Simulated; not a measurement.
H2O on a (001) slab of SnS2 (P-3m1 (No. 164)), 3 planes, outer planes S (top) and S (bottom), 1 a cell of 46.7 Å², relaxed and still whole (its atoms last):

```yaml
crystal:
  lattice:
    - [7.33948, 0.00000, 0.00000]
    - [-3.66974, 6.35618, 0.00000]
    - [0.00000, 0.00000, 20.95629]
  atoms:
    - { symbol: S, position: [0.16667, 0.33333, 0.38175] }
    - { symbol: S, position: [0.16667, 0.83333, 0.38175] }
    - { symbol: S, position: [0.66667, 0.33333, 0.38175] }
    - { symbol: S, position: [0.66667, 0.83333, 0.38175] }
    - { symbol: Sn, position: [0.00061, 0.00029, 0.45251] }
    - { symbol: Sn, position: [0.99929, 0.49976, 0.45208] }
    - { symbol: Sn, position: [0.49994, 0.00043, 0.45293] }
    - { symbol: Sn, position: [0.50015, 0.49915, 0.45229] }
    - { symbol: S, position: [0.33304, 0.16711, 0.52321] }
    - { symbol: S, position: [0.33297, 0.66570, 0.52300] }
    - { symbol: S, position: [0.83416, 0.16705, 0.52312] }
    - { symbol: S, position: [0.83325, 0.66639, 0.52313] }
    - { symbol: O, position: [0.48846, 0.99230, 0.65377] }
    - { symbol: H, position: [0.63782, 0.04488, 0.65942] }
    - { symbol: H, position: [0.43754, 0.85625, 0.63341] }
```

The calculation used DFT PBE+D3(BJ), scalar-relativistic, plane waves, PAW. Settings: cutoff 420 eV, Γ-centred mesh 3×3×1 on the computed 15-atom cell, Gaussian smearing of 0.05 eV; no spin polarisation. A dipole correction removes the field between periodic images along c.

It binds with 0.15 eV a molecule against the clean slab and the free molecule (no zero-point or thermal terms); its shortest contact is H–S 2.61 Å. Take first-order desorption with no barrier to adsorption, no reaction on the face and an assumed prefactor of 10^13 s⁻¹.

Q: How long does a molecule stay at 300 K?

A: τ = ν⁻¹·exp(E/k_BT) with k_BT = 0.0259 eV: E/k_BT = 5.8, so τ ≈ 3×10^-11 s. At about one hit a site a second (10⁻⁶ mbar) the coverage is near τ × 1 s⁻¹, so a layer needs more than atmospheric pressure.

Q: Where does its peak lie in a desorption experiment heated at 1 K/s?

A: The peak obeys E/(k_B·T_p²) = (ν/β)·exp(−E/k_BT_p). Solving gives T_p ≈ 57 K (E/k_BT_p = 30.6). An error of 0.1 eV in E moves it by about 38 K, and larger molecules have larger prefactors, which lowers it.

Q: Is this physisorption or chemisorption?

A: The tightest contact, H–S 2.61 Å, is 1.92 times the sum of covalent radii, and deformation and lateral interaction add up to -0.01 eV; under 0.01 e cross the plane between them. This is physisorption.

The clean reference is an ideal cut relaxed in this small cell. Real faces with dangling bonds reconstruct or are passivated, and a lower clean face would weaken the binding, shorten τ and lower T_p.

Wall-clock times, where recorded: PBE+D3(BJ) cell relaxation (3 atoms), 7 s on 2 threads; PBE+D3(BJ) single point (3 runs, 3 to 15 atoms), 3.9 to 26 s each on 2 threads; PBE+D3(BJ) relaxation (5 runs, 3 to 15 atoms), 25 s to 8.1 min each on 1 to 2 threads. They ran on Arm Neoverse V1 or Arm Neoverse V2 (where recorded). Launch command of the longest: `dft run input.yaml --threads 2 --pin off --max-ram 6144MiB --backend cpu --events-out ev --progress --plain --runs-dir out`. The times give a sense of scale, and aren't a controlled comparison. Some hosts were shared, and the program was a development build.
